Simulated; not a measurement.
Crystal: BaLiF3.

```
Ba F Li
1.0
     3.98858    0.00000    0.00000
     0.00000    3.98858    0.00000
     0.00000    0.00000    3.98858
Ba F Li
1 3 1
Cartesian
  0.0000 0.0000 0.0000
  1.9943 0.0000 1.9943
  1.9943 1.9943 0.0000
  0.0000 1.9943 1.9943
  1.9943 1.9943 1.9943
```

The cell comes from a database or a generator and needn't be the stable form of this composition.

Base run:

- Program: an electronic-structure code
- Functional: HSE06
- Potentials or basis: built-in PAW
- Cutoff: 420 eV (not typed: the program's choice for these potentials)
- k mesh: 6 × 6 × 6
- Occupations: fermi-dirac, width 0.05 eV
- Spin: no spin polarisation

Its results: band gap on the k mesh 8.74 eV, direct; pressure 0.5 GPa.

Question: The run is repeated on the same cell with these changes: functional from HSE06 to PBE0. What comes out?

Answer: Band gap on the k mesh 9.51 eV, direct; pressure 0.3 GPa.

Caveats: spin-orbit coupling is left out, which moves the levels of the heavy elements; the PAW data sets come from PBE, with cores solved anew for the run's functional, which leaves a small shift of forces and pressure; the thresholds are loose for stress.

Wall time of the runs with 5 atoms in the input: HSE06 band structure, 61 s; PBE0 band structure, 79 s. They ran on one NVIDIA H100 GPU, with 2 threads of AMD EPYC 7R13 (Zen 3). Each time covers all that its run computed. The hosts were shared with other jobs. The program was a development build.
